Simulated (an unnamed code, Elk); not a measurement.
Deep levels in CdAg

```yaml
crystal:
  lattice:
    - [3.33000, 0.00000, 0.00000]
    - [0.00000, 3.33000, 0.00000]
    - [0.00000, 0.00000, 3.33000]
  atoms:
    - { symbol: Cd, position: [0.50000, 0.50000, 0.50000] }
    - { symbol: Ag, position: [0.00000, 0.00000, 0.00000] }
```

Atoms are numbered in the order listed.

The cell is COD entry 9008796, as deposited and not checked against the literature; nothing was relaxed.

Level of theory: Elk 11.2.3 with local patches, DFT, PBE, all-electron APW+lo, Dirac cores, scalar-relativistic bands.

The runs use a Γ-centred 10×10×10 k mesh, Fermi–Dirac smearing of 0.0272 eV, R·Kmax = 8 on the mean sphere radius, lmax = 10, no spin polarisation; the unnamed code's LAPW agrees with Elk's plain run of this crystal in finding no gap (where the two part, Elk's levels and gaps are left out).

Levels are Kohn–Sham eigenvalues in eV below the Fermi level. Cores are solved by the Dirac equation on point nuclei, without Breit or QED terms; the bands are scalar-relativistic. These are initial-state values: measured binding energies are usually larger (except deep s levels of the heaviest atoms), while splittings and shifts carry over better.

Ag2 (sphere radius 2.51 bohr, 45.77 e inside): 1s 25313.8, 2s 3724.4, 2p1/2 3460.8, 2p3/2 3285.5, 3s 680.95, 3p1/2 576.12, 3p3/2 545.17, 3d3/2 359.66, 3d5/2 353.43

Problem. List the core levels of Cd1.

Solution. 1s 26507.2, 2s 3931.9, 2p1/2 3660.1, 2p3/2 3467.7, 3s 730.58, 3p1/2 621.68, 3p3/2 587.30, 3d3/2 394.66, 3d5/2 387.67, 4s 102.97.

Problem. What are the spin–orbit splittings of the core shells of Cd1?

Solution. 2p 192.4 eV, 3p 34.4 eV, 3d 7.0 eV.

Shifts from these values (positive: deeper below the Fermi level) under changes of the run:

| change | Cd1 1s (eV) | Cd1 4s (eV) | Ag2 1s (eV) | Ag2 3d5/2 (eV) |
| --- | --- | --- | --- | --- |
| functional LDA | -32.54 | -0.34 | -31.68 | +0.15 |
| volume scaled by 0.95 | +0.10 | +0.13 | +0.15 | +0.17 |
| functional AM05 | -30.25 | -0.28 | ? | ? |

Problem. Fill in "Ag2 3d5/2 (eV)" for the row "functional AM05".

Solution. +0.06.

Problem. Fill in "Ag2 1s (eV)" for the row "functional AM05".

Solution. -29.44.

Wall time of the runs with 2 atoms in the input: unnamed code, 44 s. They ran on one thread of Arm Neoverse N1 or Arm Neoverse V2 (where recorded). The times give a sense of scale. Some hosts were shared, and the unnamed code was a development build.
